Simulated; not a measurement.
How far is PAW off for GdP?

```
Gd P
1.0
     0.00000    2.86994    2.86994
     2.86994    0.00000    2.86994
     2.86994    2.86994    0.00000
Gd P
1 1
Direct
  0.00000 0.00000 0.00000
  0.50000 0.50000 0.50000
```

Atom numbers follow the list: Gd1, P2.

Structure from Materials Project entry mp-510401 (possibly hypothetical), not relaxed further.

Where the f shell is localised, expect the real compound to differ from this run without U.

The magnetic state is the one reached from the start moments; no search over orders was made, so it needn't be the ground state.

Spin–orbit coupling is left out, though it moves levels of the heavy atoms by tenths of an eV or more.

Levels of theory: DFT, r2SCAN, PAW with the program's default frozen-core files, scalar-relativistic; DFT, r2SCAN, all-electron LAPW, scalar-relativistic.

For PAW: a Γ-centred 12×12×12 k mesh, Fermi–Dirac smearing of 0.05 eV, cutoff 500 eV, spin-polarised from start moments Gd1 7 μB; the PAW files were made with PBE, and the program remakes their frozen cores for this functional. LAPW targets a basis error of 0.5 meV/atom. The runs share mesh, smearing and spin set-up. Plane-wave (PAW) pressures include the program's estimate of the Pulay term.

Stress and pressure are positive in compression.

Levels count from the Fermi level.

PAW results:

```tsv
quantity	PAW
pressure (GPa)	0.11
moment of the cell (μB)	6.997
highest filled spin-up level at K (eV)	-1.526
lowest empty spin-up level at K (eV)	1.446
highest filled spin-up level at Γ (eV)	-4.782
lowest empty spin-up level at Γ (eV)	0.533
highest filled spin-up level at X (eV)	-0.552
lowest empty spin-up level at X (eV)	3.228
```

(1) What does LAPW (all electrons) give for the same quantities?

## Answers

(1) 
```csv
quantity,LAPW
pressure (GPa),0.11
moment of the cell (μB),6.997
highest filled spin-up level at K (eV),-1.527
lowest empty spin-up level at K (eV),1.448
highest filled spin-up level at Γ (eV),-4.823
lowest empty spin-up level at Γ (eV),0.530
highest filled spin-up level at X (eV),-0.556
lowest empty spin-up level at X (eV),3.233
```

Time and hardware: of two timed runs behind this (inputs of 2 atoms), the shorter needed 32 s of wall time and the longer 79 s, on one thread (processor not recorded). The program was a development build.
